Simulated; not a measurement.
**Strain and the gap of Na2S (Fm-3m)**

A 3-atom cell of Na2S started from a crystallographic database, relaxed with r2SCAN. It is cubic, Fm-3m (No. 225); conventional cell a = 6.511 Å, 23.00 Å³ an atom. Na has 4 S at 2.82 Å; S has 8 Na at 2.82 Å.

The axes x, y and z are those of this cell:
```yaml
crystal:
  lattice:
    - [0.00000, 3.25543, 3.25543]
    - [3.25543, 0.00000, 3.25543]
    - [3.25543, 3.25543, 0.00000]
  atoms:
    - { symbol: Na, position: [0.25000, 0.25000, 0.25000] }
    - { symbol: Na, position: [0.75000, 0.75000, 0.75000] }
    - { symbol: S, position: [0.00000, 0.00000, 0.00000] }
```

Unstrained: With PBE the gap is 2.534 eV and direct, at Γ. With r2SCAN the gap is 3.088 eV and direct, at Γ. The HSE06 gap is direct at Γ: 3.526 eV. Meshes: PBE 8×8×8, r2SCAN 8×8×8, HSE06 6×6×6. Strains are changes of length per length, and xy shears are angles. After each strain the atoms were relaxed again with r2SCAN within the symmetry that the strain leaves, so tilts or polar shifts that break it weren't tested; points keep the names that they have in the unstrained zone. Calculated for a static, non-magnetic cell.

Changes of the least gap in eV (an overlap counts as a negative gap):
```
                                      strain  volume change (%)  space group     PBE  r2SCAN   HSE06  energy rise, r2SCAN (meV/atom)
xy shear, engineering strain (angle) -2.78 %                0.0         Immm  -0.041  -0.043  -0.040                             1.1
          biaxial +5.73 % in x and y, z held              +11.8       I4/mmm  -0.421  -0.439  -0.462                            31.4
```

Xy shear, engineering strain (angle) -2.78 %. HSE06: the gap goes from 3.526 to 3.486 eV (-0.040 eV); with r2SCAN the top three valence levels at Γ, degenerate before, become 1+1+1 from the top over 75 meV. Stress change with r2SCAN, compression positive: xx +0.01, yy +0.01, zz +0.02, xy +0.55 GPa.

Biaxial +5.73 % in x and y, z held. HSE06: the gap goes from 3.526 to 3.064 eV (-0.462 eV); with r2SCAN the top three valence levels at Γ, degenerate before, become 1+2 from the top over 89 meV. Stress change with r2SCAN, compression positive: xx -3.42, yy -3.42, zz -1.32 GPa.

The splittings at Γ are without spin-orbit coupling, which regroups them where it is of like size or larger.

Cost: 12 timed runs behind this (inputs of 3 atoms) took 1.7 to 75 s of wall time each (median 5.4 s), on 2 to 4 threads of Arm Neoverse N1 (where recorded). Of these: PBE band structure, 1.7 s on 2 threads; PBE relaxation, 2.4 s on 2 threads; PBE single point (2 runs), 2.2 to 3.1 s each on 4 threads; r2SCAN single point (3 runs), 2.8 to 7.4 s each on 2 to 4 threads; r2SCAN relaxation, 5.8 s on 2 threads; HSE06 single point (3 runs), 49 to 75 s each on 2 to 4 threads. Launch command of the longest: `dft run input.yaml --threads 4 --pin off --max-ram 3686MiB --backend cpu --events-out ev --progress --plain --runs-dir out`. The times give a sense of scale, and aren't a controlled comparison. Some hosts were shared with other jobs. The program was a development build.
